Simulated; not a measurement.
# Deforming ScCd

```xyz
2
Lattice="3.5263 0.0000 0.0000 0.0000 3.5263 0.0000 0.0000 0.0000 3.5263" Properties=species:S:1:pos:R:3 pbc="T T T"
Sc    1.7631    1.7631    1.7631
Cd    0.0000    0.0000    0.0000
```

Atom numbers follow the list: Sc1, Cd2.

The cell is the one relaxed in the Materials Project (mp-1211), not relaxed further here; entries there can be hypothetical.

Spin polarisation is left out, and whether a magnetic state lies lower isn't shown here.

Method: DFT, r2SCAN, all-electron PAW with datasets made for the crystal, scalar-relativistic.

Settings: a Γ-centred 9×9×9 k mesh, Fermi–Dirac smearing of 0.05 eV, cutoff 260 eV (chosen by the program for this cell), no spin polarisation.

The unchanged cell is at -0.22 GPa.

In a metal, stresses and small energies carry noise from the k mesh.

x, y and z are the Cartesian axes of the cell as listed; fractional coordinates follow a strain, and an engineering shear is twice the off-diagonal strain component.

(1) One change gave: energy change +3 meV/atom; stress change (xx, yy, zz, yz, xz, xy) 0.05, 0.05, 0.05, -0.90, -0.90, -0.90 GPa, compression positive. Which change was it?
A. atom 1 (Sc) moved by (0.0173, 0.0173, 0.0173) Å
B. xy engineering shear strain of +2 %
C. equal xy, yz and zx engineering shear strains of +1.5 %

Answers

(1) C. For xy engineering shear strain of +2 %: energy change +2 meV/atom; stress change (xx, yy, zz, yz, xz, xy) 0.04, 0.04, 0.02, 0.00, 0.00, -1.25 GPa, compression positive. For atom 1 (Sc) moved by (0.0173, 0.0173, 0.0173) Å: energy change under 1 meV/atom; stress change (xx, yy, zz, yz, xz, xy) 0.02, 0.02, 0.02, 0.01, 0.01, 0.01 GPa, compression positive; change of the force on Sc1 (-0.062, -0.062, -0.062) eV/Å.

Timing: 4 timed runs behind this (inputs of 2 atoms) took 7.6 to 42 s of wall time each, on one thread (processor not recorded). The program was a development build.
